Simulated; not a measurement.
An input for the program (ScS):

The input input.yaml:

```yaml
crystal:
  lattice:
    - [0.0, 2.583, 2.583]
    - [2.583, 0.0, 2.583]
    - [2.583, 2.583, 0.0]
  atoms:
    - { symbol: Sc, position: [0.5, 0.5, 0.5] }
    - { symbol: S, position: [0.0, 0.0, 0.0] }
hamiltonian:
  xc: lda
  pseudopotentials: { kind: paw }
kpoints:
  mp_grid: { grid: [9, 9, 9] }
scf:
  occupations: { method: fermi_dirac, width: 0.05 }
output:
  eigenvalues: true
dielectric:
  method: response
```

Potentials or basis: built-in PAW.

The run is started by

```console
$ dft run input.yaml --threads 2 --pin off --max-ram 5632MiB --backend cpu --events-out ev --progress --plain --runs-dir out
```

Q: How does this run end?

A: The run stopped without a result. It printed:

Output:

```text
Error: inconsistent input (total_charge, dielectric): the neutral cell has an odd electron count (17.000), which no filling of whole bands holds here — the response to a homogeneous field is an insulator's; give the cell's own charge, if that leaves an even count, or lock an odd total moment (magnetization.spin_polarized: true, magnetization.spin_locking.lock_magnetization: hard, an odd magnetization.initial_magnetization), or remove dielectric
```

The run behind this (2 atoms in its input) lasted 0.09 s of wall time on 2 threads of Arm Neoverse V1, with a peak memory of 0.082 GiB. The host was shared, so the time is rough. The program was a development build.
